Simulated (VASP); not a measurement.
# Phonons at the zone centre: band parallelism (NCORE) with displacements that lower the symmetry

The moved atoms lower the symmetry, so the set of k points changes, which VASP can't do with NCORE above 1.

Each of these inputs has this fault, where another one for the same material works.

| Material | Functional | What happens |
|---|---|---|
| GaSb, F-43m (no. 216) | PBEsol | stops |
| Fe, P6_3/mmc (no. 194) | PBE | stops |
| TiO₂, P4_2/mnm (no. 136) | PBE | stops |
| Co, Fd-3m (no. 227) | PBEsol | stops |
| Te, P3_121 (no. 152) | PBE | stops |
| BN, F-43m (no. 216) | LDA | stops |
| SrCl₂, Fm-3m (no. 225) | PBEsol | stops |
| Fe₂B, P4/mmm (no. 123) | LDA | stops |

VASP's message: «VASP internal routines have requested a change of the k-point set. Unfortunately, this is only possible if NPAR=number of nodes. Please remove the tag NPAR from the INCAR file and restart the calculation».

The input for GaSb that works:

INCAR:
```
SYSTEM = GaSb
PREC     = Accurate       ! precision mode
ENCUT    = 370            ! plane-wave cutoff, eV
EDIFF    = 1E-7           ! SCF threshold, eV
ISMEAR   = 0              ! smearing method
SIGMA    = 0.02           ! smearing width, eV
LREAL    = .FALSE.        ! projectors in reciprocal space
LASPH    = .TRUE.         ! aspherical terms in the spheres
ALGO     = Normal         ! electronic algorithm
NELM     = 120            ! most SCF steps
LWAVE    = .FALSE.        ! write WAVECAR
LCHARG   = .FALSE.        ! write CHGCAR
GGA      = PS             ! functional
IBRION   = 6              ! ionic algorithm
NFREE    = 2            
POTIM    = 0.015          ! step
NSW      = 1              ! ionic steps
ISIF     = 2              ! what is computed and relaxed
KPAR     = 2             
```

KPOINTS:
```
Automatic mesh
0
Gamma
  6 6 6
  0 0 0
```

POSCAR:
```
GaSb
1.0
    0.0000000000      3.0576534737      3.0576534737
    3.0576534737      0.0000000000      3.0576534737
    3.0576534737      3.0576534737      0.0000000000
Sb Ga
1 1
Direct
    0.7500000000      0.7500000000      0.7500000000
    0.0000000000      0.0000000000      0.0000000000
```

Commands:
```
cat potpaw_PBE.64/Sb/POTCAR potpaw_PBE.64/Ga_d/POTCAR > POTCAR
mpirun -np 2 vasp_std > vasp.out
```

Changes against the working input:
```
- KPAR = 2
+ KPAR = 1
+ NCORE = 2
```

Cost: 24 timed runs behind this (8 unconverged or failed) lasted 3.7 s to 2.1 h of wall time each (median 73 s), on 2 to 4 MPI ranks of various AMD EPYC and Intel Xeon processors. Of these: PBEsol relaxation (3 runs), 4 min to 2.1 h each; PBE relaxation (3 runs), 7.4 to 38 min each; LDA relaxation (2 runs), 1.8 to 92 min each. The times give a sense of scale, and aren't a controlled comparison. The hosts were shared with other jobs.
